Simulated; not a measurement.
## LiNbO3 (C2/m)

The calculation used an electronic-structure code, DFT r2SCAN, scalar-relativistic, plane waves, PAW.

Settings: cutoff 500 eV, Γ-centred mesh 6×6×6 on the computed 10-atom cell, Gaussian smearing of 0.02 eV; no spin polarisation.

The structure is relaxed at this level of theory with its symmetry kept. This form isn't the usual stable structure of the compound.

```
Li Nb O
1.0
     2.51967   -4.83570    0.04804
     2.51967    4.83570    0.04804
    -1.10267    0.00000    4.93180
Li Nb O
2 2 6
Cartesian
  1.9683 1.5891 2.5139
  1.9683 -1.5891 2.5139
  2.5197 3.3274 0.0480
  2.5197 -3.3274 0.0480
  3.1658 0.0000 4.0106
  0.7709 0.0000 1.0173
  0.3853 2.0140 3.7897
  3.5514 2.0140 1.2382
  3.5514 -2.0140 1.2382
  0.3853 -2.0140 3.7897
```

| Item | Value |
| --- | --- |
| Space group | C2/m (No. 12) |
| Volume per atom | 12.07 Å³ |
| Formation energy from the elements' standard states (uncorrected) | -2.736 eV/atom |
| Generalised Kohn–Sham band gap | 4.07 eV, indirect from (0.120, 0.120, -0.042) to (0.354, 0.354, -0.208) (the valley at Y lies within 0.03 eV, so the order isn't resolved) |
| Löwdin character of the top 1 eV of the valence band | O 2p 95 % |
| Löwdin character of the lowest 1 eV of the conduction band | Nb 4d 74 %, O 2p 21 % |
| Electron masses at the edge by Cartesian direction of the standard setting (m_e; degenerate bands sorted by energy; no spin-orbit coupling) | x: 3.1; y: 4.1; z: 5.0 |
| Hole masses at the edge by Cartesian direction of the standard setting (m_e; degenerate bands sorted by energy; no spin-orbit coupling) | x: 1.2; y: 4.5; z: 1.0 |
| Bader charges (e) | Li (2 in the cell) 0.92, Nb (2 in the cell) 2.84, O (2 in the cell) -1.23, O (4 in the cell) -1.27 |

Cost: 3 runs of about 6.6 core-minutes in all, on Intel Xeon Platinum 8375C (Ice Lake) (shared hosts).